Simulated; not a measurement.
# LaNiO3 (R-3c): other levels of theory at one geometry

Aim: keep the cell of LaNiO3 (R-3c) fixed and change the level of theory, to see how the gap, the moments and the pressure move.

Method: DFT at several levels, plane waves, PAW.

1 further run of the same task is left out (it didn't finish).

**1. The system as given**

Symmetry: R-3c, No. 167, trigonal system. Conventional cell: a = 5.600 Å, b = 5.600 Å, c = 13.196 Å, α = 90.00°, β = 90.00°, γ = 120.00°. La (site symmetry 32) has 9 O at 2.42 to 2.76 Å as nearest neighbours. Ni (site symmetry -3) has 6 O at 1.99 Å as nearest neighbours. O (site symmetry 2) is surrounded by 2 Ni at 1.99 Å and 3 La at 2.42 to 2.76 Å.

As a file:

```
CELL_PARAMETERS angstrom
2.80003 1.61660 4.39852
-2.80003 1.61660 4.39852
0.00000 -3.23320 4.39852
ATOMIC_POSITIONS crystal
La 0.25000 0.25000 0.25000
La 0.75000 0.75000 0.75000
Ni 0.00000 0.00000 0.00000
Ni 0.50000 0.50000 0.50000
O 0.81805 0.68195 0.25000
O 0.25000 0.81805 0.68195
O 0.68195 0.25000 0.81805
O 0.18195 0.31805 0.75000
O 0.75000 0.18195 0.31805
O 0.31805 0.75000 0.18195
```

This cell comes from an earlier session at PBE+U (U_eff = 6.2 eV on Ni 3d): 11.946 Å³/atom at -0.04 GPa, on a 6×6×6 mesh, metallic, moments in the atoms' spheres Ni 1.38; O -0.14 μB.

Levels to run: PBE+U with U = 2 eV on Ni 3d; PBE+U with U = 6 eV on Ni 3d; PBE+U with U = 1 eV on Ni 3d. Hardware: 4 threads of AMD EPYC 7R43 (Zen 3), shared host.

**2. PBE+U with U = 2 eV on Ni 3d**

input.yaml reads:

```yaml
crystal:
  lattice:
    - [2.8000336041, 1.6166001552, 4.3985228517]
    - [-2.8000336041, 1.6166001552, 4.3985228517]
    - [0.0, -3.2332003101, 4.3985228518]
  atoms:
    - { symbol: La, position: [0.25, 0.25, 0.25] }
    - { symbol: La, position: [0.75, 0.75, 0.75] }
    - { symbol: Ni, position: [0.0, 0.0, 0.0], spin: 1.52 }
    - { symbol: Ni, position: [0.5, 0.5, 0.5], spin: 1.52 }
    - { symbol: O, position: [0.8180520803, 0.6819479197, 0.25] }
    - { symbol: O, position: [0.25, 0.8180520803, 0.6819479197] }
    - { symbol: O, position: [0.6819479197, 0.25, 0.8180520803] }
    - { symbol: O, position: [0.1819479197, 0.3180520803, 0.75] }
    - { symbol: O, position: [0.75, 0.1819479197, 0.3180520803] }
    - { symbol: O, position: [0.3180520803, 0.75, 0.1819479197] }
basis:
  ecutwfc: 420
  ecutrho_ratio: 4
kpoints:
  mp_grid: { grid: [6, 6, 6] }
hamiltonian:
  xc: pbe
  hubbard: { sites: [{ species: Ni, l: d, u_eff: 2.0 }] }
scf:
  occupations: { method: gaussian, width: 0.05 }
  lower_state_search: "off"
output:
  forces: true
  stress: true
  eigenvalues: true
  populations: true
  hubbard: { sites: [{ species: La, l: f }, { species: Ni, l: d }] }
  dos: { projected: true, de: 0.02 }
magnetization:
  spin_polarized: true
checkpoint:
  read: start.run
  write: ck
  compress: false
  write_wavefunctions: false
  write_every: 100000
```

start.run holds the state of a PBE+U run on this cell.

On the command line:

```
> dft run input.yaml --threads 4 --pin off --max-ram 8192MiB --backend cpu --events-out ev --progress --plain --runs-dir out
```

Output:

```text
Warning: checkpoint.read: the saved state's DFT+U term is not this run's: site 2 `u_ev`: saved 6.2, current 2. As far as this difference goes, the run starts from the state. It converges under its own deck, and can end on the saved state's solution where another lies lower in energy: compare its result with that of a run that reads no state
Warning: RAYON_NUM_THREADS=4 ignored (pool sized by the plan → 4); use --threads N
La: projections on atomic orbitals take those of the free atom [Kr 4d10] 4f0 5s2 5p6 5d1 6s2, of charge +0.00 (hamiltonian.pseudopotentials.projection_atoms); the dataset's partial waves leave at most 1.9e-5 of an orbital's norm unspanned inside its sphere
Ni: projections on atomic orbitals take those of the free atom [Ne] 3s2 3p6 3d8 4s2, of charge +0.00 (hamiltonian.pseudopotentials.projection_atoms); the dataset's partial waves leave at most 1.6e-6 of an orbital's norm unspanned inside its sphere
O: projections on atomic orbitals take those of the free atom [He] 2s2 2p4, of charge +0.00 (hamiltonian.pseudopotentials.projection_atoms); the dataset's partial waves leave at most 1.9e-8 of an orbital's norm unspanned inside its sphere
Engine: dft, x86_64-unknown-linux-gnu
Pseudopotentials: kind: paw
Pseudopotential: La, paw, valence charge 11, recommended cutoff 420 eV (normal), La.paw
Pseudopotential: Ni, paw, valence charge 18, recommended cutoff 420 eV (normal), Ni.paw
Pseudopotential: O, paw, valence charge 6, recommended cutoff 420 eV (normal), O.paw
Functional definition: PBE
  parameter kappa = 0.804
  parameter beta = 0.06672455060314922
  exchange = pbe_x(kappa = kappa, mu = beta*pi^2/3)
  correlation = pbe_c(beta = beta)
Crystal: 10 atoms, lattice volume = 119.460 Å³
Basis set: ecut = 420 eV, 2337 PW (Γ), exchange–correlation on 80×80×80 points (8 copies of the dense FFT grid, shifted against one another)
Bands: 59, of which v1, the nominal top of the filled ones, is band 47 counted from 1 (46 counted from 0)
Symmetry: 12 space group operations
Space group: R-3c (ITA 167), of the structure as read, at distance tolerance 4.9e-5 Å
Magnetic group: BNS 167.103 (UNI 1333), of the structure as read, at distance tolerance 4.9e-5 Å
k-points: 32 of 216
Non-local potential: La, projectors of the file, l = 0: 3, l = 1: 2, l = 2: 2, l = 3: 3
Non-local potential: Ni, projectors of the file, l = 0: 3, l = 1: 2, l = 2: 3, l = 3: 1
Non-local potential: O, projectors of the file, l = 0: 2, l = 1: 2, l = 2: 1
PAW form: soft (Blöchl's): semilocal exchange-correlation on the pseudo side does not see the compensation charge
PAW one-centre angular grid: La, 590 points (default); XC on 64 Gauss nodes
PAW one-centre angular grid: Ni, 590 points (default); XC on 64 Gauss nodes
PAW one-centre angular grid: O, 110 points (default); XC on 64 Gauss nodes
Initial density: read from a saved state, or passed on in memory by an earlier SCF of this step, an earlier step, the calling program or the single point that the run made first
Starting moments: Σ|m| = 3.04 μB on 2 of 10 sites; this step starts from the density that it was given
Initial wavefunctions: pseudopotential atomic-orbital guess
Functional: x = pbe(κ = 0.804, μ = 0.2195149727645171), c = pbe(β = 0.06672455060314922)
iter 1 solved again at ethr=7.64e-6 eV; its pass at ethr=3.10e-3 eV (dr2=7.18e-3 eV) is discarded
SCF iter   1: F=—  HF=-27588.869777 eV  |F-HF|=—  |Δ(HF+E_count)|=         —  Δρ=1.74e-2 (↑1.74e-2 ↓1.67e-2)  dr2=7.77e-3  dr2_m=3.13e-1  M=2.000 μB ∫|m|=3.030 μB  β_m=0.30  ethr=7.64e-6  ⟨swp⟩=2.1  Hψ=19761  notcnv=0
preconditioner: auto → Resta (q_TF=auto, 2.621 Å⁻¹)  ε∞=8.6  [insulator: Δε(μ)=0.094 eV  Ē_g=10.592 eV  σ=0.050 eV  W_gap=0.58  n_scr=26 (ndim 8)  ℏωp=29.2 eV  f_vac=0.000  D(μ)=1.62/eV (n_scr^D=8)  ε∞_Penn≈8.6]
spin=Collinear: Resta preconditioning applied to the charge; magnetization (m = ρ↑ − ρ↓) channel mixes plain (no charge-response kernel on spin).
SCF iter   2: F=—  HF=-27588.927119 eV  |F-HF|=—  |Δ(HF+E_count)|=   5.73e-2  Δρ=1.51e-2 (↑1.32e-2 ↓1.51e-2)  dr2=6.39e-3  dr2_m=2.17e-1  M=2.000 μB ∫|m|=2.918 μB  β_m=0.51  ethr=7.64e-6  ⟨swp⟩=2.0  Hψ=6494  notcnv=0
SCF iter   3: F=—  HF=-27589.073599 eV  |F-HF|=—  |Δ(HF+E_count)|=   1.46e-1  Δρ=1.21e-2 (↑1.21e-2 ↓3.66e-3)  dr2=1.68e-1  dr2_m=2.24e-2  M=2.000 μB ∫|m|=2.578 μB  β_m=0.46  ethr=6.79e-6  ⟨swp⟩=2.5  Hψ=8363  notcnv=0
SCF iter   4: F=—  HF=-27589.061276 eV  |F-HF|=—  |Δ(HF+E_count)|=   1.23e-2  Δρ=2.38e-3 (↑9.11e-4 ↓2.38e-3)  dr2=5.54e-3  dr2_m=2.09e-3  M=2.000 μB ∫|m|=2.398 μB  β_m=0.59  ethr=6.79e-6  ⟨swp⟩=2.5  Hψ=7805  notcnv=0  defer=34
SCF iter   5: F=—  HF=-27589.063159 eV  |F-HF|=—  |Δ(HF+E_count)|=   1.88e-3  Δρ=9.70e-4 (↑4.93e-4 ↓9.70e-4)  dr2=4.14e-4  dr2_m=4.00e-4  M=2.000 μB ∫|m|=2.361 μB  β_m=0.79  ethr=5.89e-6  ⟨swp⟩=1.9  Hψ=5108  notcnv=0  defer=34
SCF iter   6: F=—  HF=-27589.065139 eV  |F-HF|=—  |Δ(HF+E_count)|=   1.98e-3  Δρ=7.14e-4 (↑4.35e-4 ↓7.14e-4)  dr2=8.67e-4  dr2_m=7.81e-5  M=2.000 μB ∫|m|=2.362 μB  β_m=0.90  ethr=4.40e-7  ⟨swp⟩=2.0  Hψ=6347  notcnv=0  defer=34
SCF iter   7: F=—  HF=-27589.065551 eV  |F-HF|=—  |Δ(HF+E_count)|=   4.12e-4  Δρ=4.11e-4 (↑2.01e-4 ↓4.11e-4)  dr2=2.49e-4  dr2_m=1.61e-5  M=2.000 μB ∫|m|=2.361 μB  β_m=0.95  ethr=4.40e-7  ⟨swp⟩=2.0  Hψ=6367  notcnv=0  defer=34
SCF iter   8: F=—  HF=-27589.065595 eV  |F-HF|=—  |Δ(HF+E_count)|=   4.38e-5  Δρ=2.01e-4 (↑1.36e-4 ↓2.01e-4)  dr2=9.31e-5  dr2_m=2.72e-6  M=2.000 μB ∫|m|=2.359 μB  β_m=0.89  ethr=2.64e-7  ⟨swp⟩=2.0  Hψ=4678  notcnv=0  defer=34
SCF iter   9: F=—  HF=-27589.065596 eV  |F-HF|=—  |Δ(HF+E_count)|=   1.01e-6  Δρ=3.78e-5 (↑1.54e-5 ↓3.78e-5)  dr2=2.06e-6  dr2_m=3.42e-7  M=2.000 μB ∫|m|=2.358 μB  β_m=0.94  ethr=9.90e-8  ⟨swp⟩=2.0  Hψ=5004  notcnv=0  defer=34
SCF iter  10: F=—  HF=-27589.065596 eV  |F-HF|=—  |Δ(HF+E_count)|=   5.29e-7  Δρ=1.45e-5 (↑8.71e-6 ↓1.45e-5)  dr2=4.48e-7  dr2_m=2.89e-8  M=2.000 μB ∫|m|=2.358 μB  β_m=0.97  ethr=2.19e-9  ⟨swp⟩=2.4  Hψ=5140  notcnv=0  defer=34
SCF iter  11: F=-27589.065596 eV  HF=-27589.065596 eV  |F-HF|=8.01e-9  |Δ(HF+E_count)|=   2.33e-9  Δρ=2.70e-6 (↑1.46e-6 ↓2.70e-6)  dr2=1.05e-8  dr2_m=1.55e-9  M=2.000 μB ∫|m|=2.358 μB  ethr=1.06e-10  ⟨swp⟩=8.0  Hψ=16187  notcnv=0
SCF 1 converged in 11 iterations: F = -27589.065596 eV  dr2 = 1.05e-8
SCF converged after 11 iterations
Magnetization: 2.0000 μB (48.0000 up, 46.0000 down)
Absolute magnetization: 2.3631 μB (∫|ρ↑−ρ↓|, with the PAW one-centre terms)
Spin contamination: 0.1687 ħ² per cell (⟨S²⟩ above its minimum at these occupations)
Per-site moments (μB) at R_I (Å): [(0.002890527041814942, 0.9978116695745411), (0.0028905270418148766, 0.9978116695745411), (0.9897698040313008, 0.8216745390875192), (0.9897698040312999, 0.8216745390875193), (-0.011387435076181817, 0.8216745390875195), (-0.011387435076181793, 0.8216745390875192), (-0.011387435076181758, 0.8216745390875193), (-0.011387435076181885, 0.8216745390875195), (-0.011387435076181748, 0.8216745390875193), (-0.011387435076181868, 0.8216745390875194)]
Free energy (F): -27589.065596 eV
Harris-Foulkes:  -27589.065596 eV  (|F-HF|=8.01e-9)
Internal energy: -27589.063408 eV  (E = F + TS)
E sigma→0 (E₀):  -27589.064502 eV
Entropy (-TS):   -0.002189 eV (-0.219 meV/atom)
Fermi energy:    11.973586 eV
--- Per-component energies (eV) ---
  E_band       = -712.485239
  E_kinetic    = 1981.356622
  E_local      = -11674.121293  (includes V_loc(G=0)·N_el)
  E_nonlocal   = 1748.935772
  E_hartree    = 4848.393604
  E_xc         = -889.332714
  E_vxc        = -1076.570696  (∫ρ·V_xc dr)
  E_hubbard    = 1.567163  (on-site DFT+U / exact-exchange correction)
  E_vhub       = -13.372792  (the Hubbard potential's part of the band-sum identity)
  E_paw        = -15032.440317  (= ΣΔE_a)
  E_vpaw       = -1375.507256  (= ΣTr[D̂ρ^β])
  E_aug_tail   = 0.015498  (compensation charges beyond the density's cutoff)
  E_ewald      = -8573.437742
  E_smearing   = -0.002189  (= −TS)
  E_closure    = 0.000000  (closes the sum)
  Σ components = -27589.065596   (vs F -27589.065596, Δ=0.00e0)
--- Forces (eV/Å), atoms counted from 1 ---
  atom   1  La     0.00000000    -0.00000000    -0.00000000
  atom   2  La    -0.00000000    -0.00000000     0.00000000
  atom   3  Ni     0.00000000    -0.00000000    -0.00000000
  atom   4  Ni     0.00000000     0.00000000    -0.00000000
  atom   5  O     -0.05176594    -0.00000000     0.00000000
  atom   6  O      0.02588297    -0.04483062     0.00000000
  atom   7  O      0.02588297     0.04483062    -0.00000000
  atom   8  O      0.05176594    -0.00000000    -0.00000000
  atom   9  O     -0.02588297     0.04483062    -0.00000000
  atom  10  O     -0.02588297    -0.04483062     0.00000000
  max |Σ_I F_I| component: 1.39e-17 eV/Å
--- Stress (GPa, compression-positive) ---
       -4.332668       0.000000      -0.000000
        0.000000      -4.332668       0.000000
       -0.000000       0.000000      -3.569384
  P = ⅓ Tr σ = -4.0782 GPa (-40.782 kbar)
--- Band table (eV; the first three rows and the last of 64) ---
  k-point 0 ↑: bands = ["-92.4704", "-92.4704", "-52.8568", "-52.8568", "-52.8565", "-52.8565", "-52.7745", "-52.7742", "-18.8728", "-18.6975", "-6.1270", "-5.4675", "-5.4675", "-5.4372", "-5.4372", "-5.0528", "-2.9210", "-2.4418", "-2.3792", "-2.3792", "-2.2037", "-2.2037", "5.4191", "6.2899", "6.2899", "7.4144", "7.4144", "7.6103", "7.8128", "7.8128", "8.1533", "8.6124", "8.6124", "8.6276", "9.0884", "9.0884", "9.5899", "10.0301", "10.0301", "10.3447", "10.5120", "10.5120", "10.8271", "10.8271", "10.8961", "10.9480", "10.9480", "11.1546", "13.4437", "13.4437", "15.7380", "15.7380", "15.9426", "15.9426", "15.9852", "16.0534", "16.0599", "16.2106", "16.2314"]
  k-point 1 ↑: bands = ["-92.4704", "-92.4704", "-52.8568", "-52.8568", "-52.8565", "-52.8565", "-52.7745", "-52.7743", "-18.8598", "-18.7082", "-6.2228", "-5.7009", "-5.5157", "-5.4096", "-5.3100", "-5.0540", "-2.8376", "-2.5523", "-2.2206", "-2.2106", "-2.1512", "-2.0821", "5.5920", "6.3520", "6.3565", "7.2835", "7.4014", "7.4859", "7.6006", "7.6116", "7.8637", "8.3881", "8.4643", "8.5831", "9.2153", "9.3197", "9.6601", "9.9212", "10.0437", "10.2781", "10.5637", "10.6034", "10.6546", "10.7575", "10.8107", "10.8852", "11.0463", "11.2841", "13.2124", "13.2459", "15.7856", "15.7902", "15.9200", "15.9438", "15.9753", "16.0588", "16.0940", "16.1582", "16.1877"]
  k-point 2 ↑: bands = ["-92.4704", "-92.4704", "-52.8567", "-52.8567", "-52.8565", "-52.8565", "-52.7744", "-52.7743", "-18.8253", "-18.7381", "-6.3290", "-6.0364", "-5.5410", "-5.4730", "-5.1799", "-5.0734", "-2.6816", "-2.5719", "-2.0634", "-2.0521", "-1.9053", "-1.8424", "5.9761", "6.5330", "6.5611", "6.8136", "7.1344", "7.2334", "7.3168", "7.5097", "7.6446", "7.9931", "8.0939", "8.3071", "9.3669", "9.5286", "9.8970", "9.9194", "10.0507", "10.1021", "10.3685", "10.4513", "10.5813", "10.6427", "10.7590", "10.7875", "11.4368", "11.6325", "12.6619", "12.7495", "15.8439", "15.8835", "15.9112", "15.9396", "15.9816", "16.0722", "16.0840", "16.1112", "16.1427"]
  k-point 31 ↓: bands = ["-91.1589", "-91.1589", "-51.5686", "-51.5686", "-51.5686", "-51.5686", "-51.5147", "-51.5147", "-18.7760", "-18.7760", "-6.0454", "-6.0454", "-5.5373", "-5.5373", "-5.5373", "-5.5373", "-2.0577", "-2.0577", "-2.0577", "-2.0577", "-1.9161", "-1.9161", "6.6205", "6.6205", "7.5821", "7.5821", "7.5821", "7.5821", "7.9264", "7.9264", "8.3296", "8.3296", "8.3296", "8.3296", "9.9065", "9.9065", "9.9065", "9.9065", "9.9465", "9.9465", "10.6976", "10.6976", "10.8428", "10.8428", "10.8428", "10.8428", "13.5098", "13.5098", "13.5098", "13.5098", "16.0070", "16.0070", "16.0070", "16.0070", "16.0195", "16.0195", "16.1173", "16.1173", "16.1673"]
Occupation matrices written to <dir>
--- Löwdin populations: 10 sites ---
  site symbol       q [e]    m [muB]
     0     La     10.1061     0.0122
     1     La     10.1061     0.0122
     2     Ni     16.7489     0.9885
     3     Ni     16.7489     0.9885
     4      O      6.6649    -0.0019
     5      O      6.6649    -0.0019
     6      O      6.6649    -0.0019
     7      O      6.6649    -0.0019
     8      O      6.6649    -0.0019
     9      O      6.6649    -0.0019
  spilling = 0.003197 (of n_electrons = 94.000000)
--- Occupation matrices: 4 shells (run DFT+U table (all-electron-ortho-atomic); ε = 3.85e-3) ---
  La0 f_4F: site group D3 (32)
  La0 f_4F up     Tr n = 0.1260  λ = 0.011 0.011 0.011 0.014 0.025 0.025 0.029  [4× z3 0.25 A2(0.50) | 2× xz2 0.42 E(1.00) | x(x2-3y2) 1.00 A1(1.00)]
  La0 f_4F dn     Tr n = 0.1256  λ = 0.011 0.011 0.011 0.014 0.025 0.025 0.029  [4× z3 0.25 A2(0.50) | 2× xz2 0.42 E(1.00) | x(x2-3y2) 1.00 A1(1.00)]
  La1 f_4F: site group D3 (32)
  La1 f_4F up     Tr n = 0.1260  λ = 0.011 0.011 0.011 0.014 0.025 0.025 0.029  [4× z3 0.25 A2(0.50) | 2× xz2 0.42 E(1.00) | x(x2-3y2) 1.00 A1(1.00)]
  La1 f_4F dn     Tr n = 0.1256  λ = 0.011 0.011 0.011 0.014 0.025 0.025 0.029  [4× z3 0.25 A2(0.50) | 2× xz2 0.42 E(1.00) | x(x2-3y2) 1.00 A1(1.00)]
  Ni2 d_3D: site group C3i (-3)
  Ni2 d_3D up     Tr n = 4.6245  λ = 0.820 0.820 0.994 0.996 0.996  [2× xz 0.31 (Eg 0.99) Eg(1.00) | 3× z2 0.33 (T2g 0.99) Eg(0.67)]
  Ni2 d_3D dn     Tr n = 3.6291  λ = 0.330 0.330 0.988 0.988 0.992  [2× xz 0.32 (Eg 0.98) Eg(1.00) | 3× z2 0.33 (T2g 0.99) Eg(0.67)]
  Ni3 d_3D: site group C3i (-3)
  Ni3 d_3D up     Tr n = 4.6245  λ = 0.820 0.820 0.994 0.996 0.996  [2× xz 0.31 (Eg 0.99) Eg(1.00) | 3× z2 0.33 (T2g 0.99) Eg(0.67)]
  Ni3 d_3D dn     Tr n = 3.6291  λ = 0.330 0.330 0.988 0.988 0.992  [2× xz 0.32 (Eg 0.98) Eg(1.00) | 3× z2 0.33 (T2g 0.99) Eg(0.67)]
  Tr n, λ and their labels are of the run-group-symmetrised matrices; stabiliser: 12 of 24 elements of G0×{1,Θ} (closed), max defect 4.2e-15 at τ = 8.2e-4
```

Run time: 25 s. Hardware: 4 threads of AMD EPYC 7R43 (Zen 3), shared host; peak memory 0.95 GiB.

Read off: volume 11.946 Å³/atom, pressure -4.08 GPa, a metal on this mesh, moments in the atoms' spheres Ni 0.99 μB.

Counts of states by energy window, in eV from the Fermi level:

| from | to | up | down | O 2p | Ni 3d |
| --- | --- | --- | --- | --- | --- |
| -7 | -6 | 0.44 | 0.14 | 0.38 | 0.08 |
| -6 | -5 | 3.35 | 1.68 | 2.77 | 1.63 |
| -5 | -4 | 5.90 | 5.24 | 5.98 | 4.05 |
| -4 | -3 | 2.45 | 4.29 | 2.96 | 3.27 |
| -3 | -2 | 3.94 | 3.14 | 4.23 | 1.99 |
| -2 | -1 | 7.90 | 7.37 | 9.79 | 4.12 |
| -1 | 0 | 2.02 | 2.15 | 2.66 | 1.26 |
| 0 | 1 | 1.44 | 1.08 | 1.06 | 1.29 |
| 1 | 2 | 0.56 | 1.68 | 0.83 | 1.27 |
| 2 | 3 | 0.00 | 1.24 | 0.48 | 0.69 |

The projection uses the shells of the potentials' files: it has no valence p orbitals on Ni, so such weight is missing from the shares.

The shells' filling, with natural orbitals sorted by occupation:

| shell | channel | electrons | over 0.8 | 0.2 to 0.8 | under 0.2 |
| --- | --- | --- | --- | --- | --- |
| Ni 3d (atom 3) | up | 4.62 | 5 | 0 | 0 |
| Ni 3d (atom 3) | down | 3.63 | 3 | 2 | 0 |

(Continued in part 2 of 3.)
